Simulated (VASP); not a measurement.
TaSe2, 3 atoms in the cell. It takes space group R-3m (No. 166, trigonal). Conventional cell: a = 3.437 Å, b = 3.437 Å, c = 19.210 Å, α = 90.00°, β = 90.00°, γ = 120.00°. Ta (site symmetry -3m) is surrounded by 6 Se at 2.55 Å. Around Se (site symmetry 3m) lie 3 Ta at 2.55 Å. Measurements of this composition are mostly on another form, of space group No. 194.

* Program: VASP 6.6.1
* Task: single point
* Functional: PBEsol
* Potentials or basis: VASP PAW PBE potentials, release 54 (Ta_pv, Se)
* Cutoff: 520 eV
* k mesh: 9 × 9 × 9
* Occupations: gaussian, width 0.1 eV
* Spin: no spin polarisation
* Further INCAR settings: ALGO = Normal; EDIFF = 1.00e-07

Potentials or basis: VASP PAW PBE potentials, release 54 (Ta_pv, Se).

Launch:

```bash
$ python run.py
```

Hardware: 1 thread of Intel(R) Xeon(R) Platinum 8559C (Emerald Rapids), on a shared host.

Q: Estimate the wall time of this run.

A: Run time: 3.6 min on 1 thread of Intel(R) Xeon(R) Platinum 8559C (Emerald Rapids), with other jobs on the host, peak memory 0.36 GiB. Counts: scf iterations 15, k points 85.
